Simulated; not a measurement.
**Notes on LaSF**

```
CELL_PARAMETERS angstrom
4.08242 0.00000 0.00000
0.00000 4.08242 0.00000
0.00000 0.00000 7.04323
ATOMIC_POSITIONS crystal
F 0.75000 0.25000 0.00000
F 0.25000 0.75000 0.00000
La 0.25000 0.25000 0.23050
La 0.75000 0.75000 0.76950
S 0.25000 0.25000 0.64800
S 0.75000 0.75000 0.35200
```

Level: r2SCAN, no spin polarisation; 500 eV; 6×6×4 Γ-centred mesh; fermi-dirac occupations (width 0.1 eV); the program, fixed geometry.

Forces: The largest is on S5 (and as large on other atoms): 0.18 eV/Å, components (0.00, 0.00, 0.18). It makes 180° with the line to a nearest neighbour, La3 at 2.94 Å, pointing away from it.
Electronic structure: The gap is 1.92 eV, direct at the points sampled. A semilocal functional usually gives too small a gap.
Charges: Bader charges in e: La +2.11, S -1.27, F -0.83. In the mean La gives up most and S takes most.
Stress: The pressure is -2.3 GPa (compression positive), so with the atoms held at these fractions the cell would first shrink.
Band edges: Within 0.7 eV of the edges, the states project mainly on S p (82 %) below the gap and on La d (67 %) and La f (24 %) above it.

Origin: a database entry at a rescaled volume. Caveats: f levels without a U or exact exchange are poorly placed.

The run behind this (6 atoms in its input) took 62 s of wall time on one thread (processor not recorded). The program was a development build.
